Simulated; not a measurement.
## Calculated core-electron binding energies for Be2B

Cell: a structure deposited in the COD whose atoms were relaxed with PBE, the cell held, repeated to a supercell; a hole's nearest image is 6.6 Å away.

Space group Fm-3m (No. 225); a = 4.6700 Å.

```csv
site,Wyckoff,site symmetry,x,y,z
Be1,8c,-43m,0.2500,0.2500,0.2500
B17,4a,m-3m,0.0000,0.0000,0.0000
```

One atom of each set is listed; the run and its k-mesh use a cell of 24 atoms with edges of 6.60, 6.60, 6.60 Å.

All values are calculated (DFT, PBE, plane waves and PAW, scalar-relativistic, 420 eV cutoff, Γ-centred 5×5×5 k-points, Fermi–Dirac smearing 0.05 eV), not measured.

Each value is a total-energy difference between the cell with one core hole and the ground state (ΔSCF), counted from the Fermi energy. 

Task: What binding energies does the calculation give for B 1s?

Result: 

```json
{"line": "B 1s", "atom": "17", "first shell": "8 Be at 2.02 Å", "E_B (eV)": "185.7"}
```

Absolute PBE values can be off by an eV or more. Multiplets, satellites and widths aren't calculated.

The cell isn't at the calculated equilibrium (pressure -9 GPa in the ground-state run).

Hardware: 1 thread of Arm Neoverse V1 (aarch64; 8 cores open to the job, memory cap 2.5 GiB, no GPU), a shared host with a load of 0.3 a core. Wall time 37 s, CPU time 37 s, peak memory 0.61 GiB.
